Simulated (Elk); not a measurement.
**ZrB: changing the volume of the cell**

Symmetry: Fm-3m, No. 225, cubic system. Conventional cell: a = 4.650 Å, b = 4.650 Å, c = 4.650 Å, α = 90.00°, β = 90.00°, γ = 90.00°. Zr (site symmetry m-3m) has 6 B at 2.33 Å as nearest neighbours. Around B (site symmetry m-3m) lie 6 Zr at 2.33 Å.

Kept alike: task band structure; functional PBEsol; k mesh 10 × 10 × 10; occupations fermi-dirac, width 0.05 eV; no spin polarisation. Program: Elk, all-electron APW+lo. The mesh is that of the run's cell of 2 atoms. No spin-orbit coupling.

| run | free energy over the lowest row (meV/atom) |
| --- | --- |
| A | 47.43 |
| B | 138.84 |
| C | 498.80 |
| D | 0.00 |
| E | 284.93 |
| F | 794.50 |

The cell shown is the unstrained one; x, y and z are its Cartesian axes; atoms keep their fractions. For a metal such a mesh leaves the last digits unconverged.

**Question.** The runs differ in the volume of the cell alone: 0.85; 0.9; 0.95; 1; 1.05; 1.1 times the cell shown. Which run is which?

**Answer.** Run A is 1.05 times the cell shown; run B is 1 times the cell shown; run C is 0.9 times the cell shown; run D is 1.1 times the cell shown; run E is 0.95 times the cell shown; run F is 0.85 times the cell shown. The free energy falls from 794.50 to 0.00 meV/atom between 0.85 and 1.1 times the cell shown.

Timing: 6 timed runs behind this (PBEsol band structure; inputs of 2 atoms) took 13 to 16 s of wall time each (median 15 s), on 2 threads of Arm Neoverse V1. Launch command: `OMP_NUM_THREADS=2 elk`. The hosts were shared, so the times are rough.
